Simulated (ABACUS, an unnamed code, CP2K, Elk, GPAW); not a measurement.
Si: equilibrium volume by level of theory

```cif
data_structure
_symmetry_space_group_name_H-M 'P 1'
_symmetry_Int_Tables_number 1
_cell_length_a 3.8493
_cell_length_b 3.8493
_cell_length_c 3.8493
_cell_angle_alpha 60.000
_cell_angle_beta 60.000
_cell_angle_gamma 60.000
_cell_volume 40.33
loop_
_atom_site_label
_atom_site_type_symbol
_atom_site_fract_x
_atom_site_fract_y
_atom_site_fract_z
_atom_site_occupancy
Si1 Si 0.50000 0.50000 0.50000 1
Si2 Si 0.75000 0.75000 0.75000 1
```

| rung | level | program and potentials | cutoff (eV) | k mesh | smearing | task | core time | chip | equilibrium volume (Å³/atom) | miss | notes |
| --- | --- | --- | --- | --- | --- | --- | --- | --- | --- | --- | --- |
| LDA | LDA | unnamed code, all-electron LAPW, scalar-relativistic | - | 8 × 8 × 8 | fermi-dirac 0.05 | relaxation of cell and atoms | 7.2 s | Arm Neoverse V1 | 19.69 | -1.6 % | - |
| GGA | PBEsol | unnamed code, all-electron LAPW, scalar-relativistic | - | 8 × 8 × 8 | fermi-dirac 0.05 | relaxation of cell and atoms | 7.2 s | Arm Neoverse V1 | 20.04 | +0.1 % | - |
| GGA | RPBE | unnamed code, all-electron LAPW, scalar-relativistic | - | 8 × 8 × 8 | fermi-dirac 0.05 | relaxation of cell and atoms | 7.6 s | Arm Neoverse V1 | 20.81 | +3.9 % | - |
| GGA | BLYP | unnamed code, all-electron LAPW, scalar-relativistic | - | 8 × 8 × 8 | fermi-dirac 0.05 | relaxation of cell and atoms | 8.9 s | Arm Neoverse V1 | 21.16 | +5.7 % | - |
| GGA + dispersion | revPBE+D3(zero damping) | GPAW, the program's PAW data sets (release 1.2.1) made for this functional | 600 | 8 × 8 × 8 | fermi-dirac 0.05 | equation of state | - | Intel Xeon Skylake/Cascade Lake | 20.50 | +2.4 % | - |
| GGA + dispersion | PBEsol+D3(zero damping) | GPAW, PAW data sets generated for this functional | 600 | 8 × 8 × 8 | fermi-dirac 0.05 | equation of state | - | Intel Xeon Platinum 8375C Ice Lake | (a) | ? | - |
| GGA + dispersion | BLYP+D3(BJ) | GPAW, PAW data sets generated for this functional | 600 | 8 × 8 × 8 | fermi-dirac 0.05 | equation of state | - | Intel Xeon Platinum 8375C Ice Lake | (b) | ? | - |
| GGA | WC | GPAW, PAW data sets generated for this functional | 600 | 8 × 8 × 8 | fermi-dirac 0.05 | equation of state | - | Intel Xeon Platinum 8259CL Skylake/Cascade Lake | 20.09 | +0.3 % | - |
| GGA | PBE | ABACUS, PseudoDojo NC SR 0.4.1 PBE standard, plane waves | 490 | 8 × 8 × 8 | fermi-dirac 0.05 | equation of state | - | Intel Xeon Platinum 8259CL Skylake/Cascade Lake | 20.45 | +2.1 % | - |
| GGA | PBEsol | CP2K, POTENTIAL_UZH Si GTH-PBE-q4; TZVP-MOLOPT-PBE-GTH basis | - | 8 × 8 × 8 | fermi-dirac 0.05 | equation of state | - | Arm Neoverse V2 | 20.29 | +1.3 % | atomic basis; potentials made for PBE |
| LDA | LDA | Elk, all-electron APW+lo, large basis | - | 8 × 8 × 8 | fermi-dirac 0.05 | equation of state | - | Arm Neoverse V1 | (c) | ? | - |

Times are single runs on shared hosts, so they are rough; meshes, cutoffs and the tasks' sizes weigh on the time. All rows: no spin polarisation. Smearing widths are in eV. Meshes are those of the run's cell of 2 atoms unless a note names another. Relaxations start from the cell shown or near it and stop with a little pressure left. The cell shown, of 20.16 Å³ an atom, is the runs' start and not the measured value. Misses use the values as printed. Runs on faulty files, with rough fits or with known faults for this quantity aren't shown. No row holds spin-orbit coupling.

Measured: 20.02 Å³/atom at 293.15 K (arxiv:1010.2317). The runs are for a static lattice.

Question: Estimate the values left out from the other rows.

Answer: (a) 19.97 Å³/atom, miss -0.2 %; (b) 19.86 Å³/atom, miss -0.8 %; (c) 19.70 Å³/atom, miss -1.6 %.
